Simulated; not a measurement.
# Structures of InGaAs$_{2}$: which is lowest?

Plane-wave DFT with scalar-relativistic PAW potentials, cutoff 420 eV, Γ-centred meshes chosen by cell and gap, Gaussian smearing with energies taken to zero width. Every cell was relaxed (cell and atoms) in a run of its own, within the symmetry of its start. Functional: PBEsol.

Relaxed structures (starts from databases or built by putting these elements on another compound's sites):
A. P-4m2, 4 atoms in the computed cell, a = 4.144 Å, c = 5.904 Å; sites (symmetry × multiplicity) In -4m2 × 1, Ga -4m2 × 1, As 2mm. × 2; start: database
B. R3m, 4 atoms in the computed cell, a = 4.153 Å, c = 20.424 Å; sites (symmetry × multiplicity) In 3m × 3, Ga 3m × 3, As 3m × 3 + 3m × 3; start: database

Task: Rank them by energy. Could pressure change the order?

Result:
| structure | group | E − E(lowest) (meV/atom) | V (Å³/atom) | gap on mesh (eV) |
| --- | --- | --- | --- | --- |
| A | P-4m2 | 0.0 | 25.35 | 0.00 |
| B | R3m | 9.2 | 25.42 | 0.00 |

A is lowest, 9 meV/atom under B. The two lowest differ in volume by under 3 %, too little for a first-order estimate of what pressure does to that pair (other pairs aren't weighed here); with rigid cells even 3 % in favour of the higher one would need about 2 GPa. Other structures may lie lower than all of these, and vibrations aren't counted.

Of two timed runs behind this (PBEsol cell relaxation; inputs of 4 atoms), the shorter needed 1.8 min of wall time and the longer 3.7 min, on one thread of AMD EPYC 9R45 (Zen 5) or Arm Neoverse V1. Launch command: `dft run input.yaml --threads 1 --pin off --max-ram 2560MiB --backend cpu --events-out ev --progress --plain --runs-dir out`. The hosts were shared, and the program was a development build.
